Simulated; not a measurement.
Runs of the program on Cd. It takes space group P6_3/mmc (No. 194, hexagonal). The conventional cell has a = 2.979 Å, b = 2.979 Å, c = 5.618 Å, α = 90.00°, β = 90.00°, γ = 120.00°. Cd (site symmetry -6m2) has 12 Cd at 2.98 to 3.29 Å as nearest neighbours.

| task | level | potentials or basis | spin | fixed moment (μB) | cell | k mesh | cutoff (eV) | smearing | magnetic field | kpoints mp grid shift | scf mixing preconditioner | scf convergence dr2 threshold | basis error allowed | other keys | gap on the mesh (eV) | pressure (GPa) | moment (μB) | relaxed volume (Å³/atom) |
| --- | --- | --- | --- | --- | --- | --- | --- | --- | --- | --- | --- | --- | --- | --- | --- | --- | --- | --- |
| single point | PBE | all-electron LAPW, scalar-relativistic | off | - | as given | 7 × 7 × 4 | 197 | fermi-dirac 0.03 eV | - | - | - | - | 0.003 eV/atom | - | none | (a) | - | - |
| magnetic field | revPBE+D3(BJ) | all-electron LAPW, scalar-relativistic | collinear, ferromagnetic start | 1.0 | as given | 10 × 10 × 5 | 224 | fermi-dirac 0.15 eV | 50 T | [0.5, 0.5, 0.5] | local_kerker | 1e-08 | 0.001 eV/atom | kpoints.mp_grid.shift = [0.5, 0.5, 0.5]; … | - | 2.4 | - | - |
| relaxation of cell and atoms | RPBE | all-electron LAPW, inner shells corrected to Dirac's equation | collinear, antiferromagnetic start | - | relaxed | 10 × 10 × 5 | - | gaussian 0.05 eV | - | - | - | - | 0.001 eV/atom | - | - | 0.0 | 0.00 | 24.10 |
| single point | PBE | all-electron LAPW, scalar-relativistic | collinear, antiferromagnetic start | - | volume scaled by 0.96 | 10 × 10 × 5 | 249 | fermi-dirac 0.15 eV | - | - | - | - | 0.0005 eV/atom | - | none | (b) | 0.00 | - |
| relaxation of cell and atoms | BLYP | all-electron LAPW, non-relativistic | collinear, antiferromagnetic start | - | relaxed | 10 × 10 × 5 | - | gaussian 0.05 eV | - | - | - | - | 0.001 eV/atom | - | - | 0.0 | 0.00 | 26.31 |

Estimate the missing entries.

(a) 2.6; (b) 5.8.

Caveats: the starting moments weren't kept (some runs); the k mesh is thin for a metal, which can move the energy by tens of meV per atom (some runs); the total moment is fixed, so each spin has its own Fermi level (some runs); the volume moved by +12 % from the deposited cell, more than functionals usually miss (some runs); the volume moved by over 15 % (some runs); relativity is left out, which matters for the heavier elements (some runs); the volume moved by +22 % from the deposited cell, more than functionals usually miss (some runs).

A k mesh can miss the band edges, and the runs leave out spin-orbit coupling on Cd.

A gap of «none» marks a metal or a gap under the smearing width.

Cost: 5 timed runs behind this (inputs of 2 atoms) took 4.3 s to 2.1 min of wall time each (median 62 s), on one thread of Intel Xeon 6975P-C (Granite Rapids) or Intel Xeon Platinum 8259CL (Skylake/Cascade Lake). Of these: PBE single point (2 runs), 4.3 to 48 s each; RPBE cell relaxation, 62 s; BLYP cell relaxation, 2.1 min. Launch command: `dft run input.yaml --threads 1 --pin off --max-ram 2560MiB --backend cpu --events-out ev --progress --plain --runs-dir out`. The times give a sense of scale, and aren't a controlled comparison. The hosts were shared with other jobs. The program was a development build.
